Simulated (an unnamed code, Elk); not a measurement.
**AgBr: functional and spin–orbit coupling in an all-electron code**

```yaml
crystal:
  lattice:
    - [0.00000, 2.88605, 2.88605]
    - [2.88605, 0.00000, 2.88605]
    - [2.88605, 2.88605, 0.00000]
  atoms:
    - { symbol: Ag, position: [0.50000, 0.50000, 0.50000] }
    - { symbol: Br, position: [0.00000, 0.00000, 0.00000] }
```

Atom numbers follow the list: Ag1, Br2.

The cell is COD entry 9011682, as deposited and not checked against the literature; nothing was relaxed.

All numbers below come from DFT, PBE, all-electron APW+lo, Dirac cores, scalar-relativistic bands in Elk 11.2.3 with local patches.

Settings: a Γ-centred 7×7×7 k mesh, Fermi–Dirac smearing of 0.0136 eV, R·Kmax = 8 on the mean sphere radius, lmax = 10, no spin polarisation; the unnamed code's LAPW agrees with Elk's plain run of this crystal within 0.15 eV in the gap (where the two part, Elk's levels and gaps are left out).

Sphere radii are held at Ag 2.60, Br 2.40 bohr in all runs.

```tsv
run	gap on the k mesh (eV)	sphere charge Ag1 (e)	sphere charge Br2 (e)
base (PBE)	0.74	45.788	33.477
functional AM05	0.68	45.788	33.468
functional revPBE	0.86	45.790	33.491
spin-orbit coupling on	0.66	45.788	33.477
```

Wall-clock with 2 atoms in the input: unnamed code, 16 s, on one thread of Arm Neoverse N1 or Arm Neoverse V1 (where recorded). The unnamed code was a development build.
